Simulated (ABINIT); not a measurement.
The system is MoN2.

```
Mo N
1.0
     5.36471   -1.86900    0.00000
     5.36471    1.86900    0.00000
    -1.58576    0.00000    3.87321
Mo N
2 4
Cartesian
  6.1302 0.0000 1.1923
  3.0134 0.0000 2.6809
  4.9368 0.0000 3.2725
  4.2068 0.0000 0.6007
  8.0594 0.0000 2.1556
  1.0842 0.0000 1.7177
```

The cell comes from a database or a generator and needn't be the stable form of this composition.

| Quantity | Value |
| --- | --- |
| Program | ABINIT 10.8.3 (patched build) |
| Task | single point |
| Functional | PBE |
| Potentials or basis | JTH PAW PBE v2.0 |
| Cutoff | 707 eV |
| k mesh | 8 × 8 × 7 |
| Occupations | fermi-dirac, width 0.05 eV |
| Spin | no spin polarisation |

On this cell: pressure -3.5 GPa; largest force 0.337 eV/Å; band gap on the k mesh none (metal or under the smearing width).

The same run follows on a disturbed copy (atoms moved at random, drawn with an rms of 0.05 Å):

```xyz
6
Lattice="5.3647 -1.8690 0.0000 5.3647 1.8690 0.0000 -1.5858 0.0000 3.8732" Properties=species:S:1:pos:R:3 pbc="T T T"
Mo    6.1412    0.0043    1.2130
Mo    3.0095    0.0289    2.6728
N     4.9213    0.0361    3.2703
N     4.2029    0.0086    0.6530
N     8.0410    0.0141    2.1343
N     1.0882    0.0294    1.7845
```

What does the disturbed cell give?

The energy (extrapolated to zero smearing) moves by +13.2 meV/atom; pressure -5.2 GPa; largest force 1.148 eV/Å; band gap on the k mesh none (metal or under the smearing width).

Forces in eV/Å, atoms in the order of the input:
```
Mo  -0.317 -0.001 -0.577
Mo  -0.208  0.030  0.854
N   -0.161 -0.066  0.685
N    0.584  0.041 -0.988
N    0.249  0.138  0.527
N   -0.146 -0.143 -0.501
```

Stress tensor (GPa, compression positive):
```
-2.57  0.33  1.15
 0.33 -3.98  0.53
 1.15  0.53 -9.10
```

Run times: of two timed runs behind this (PBE single point; inputs of 6 atoms), the shorter took 6 min of wall time and the longer 11 min, on 4 MPI ranks of Arm Neoverse N1. Launch command: `mpirun --bind-to none -np 4 abinit run.abi > log 2>&1`. The hosts were shared, so the times are rough.
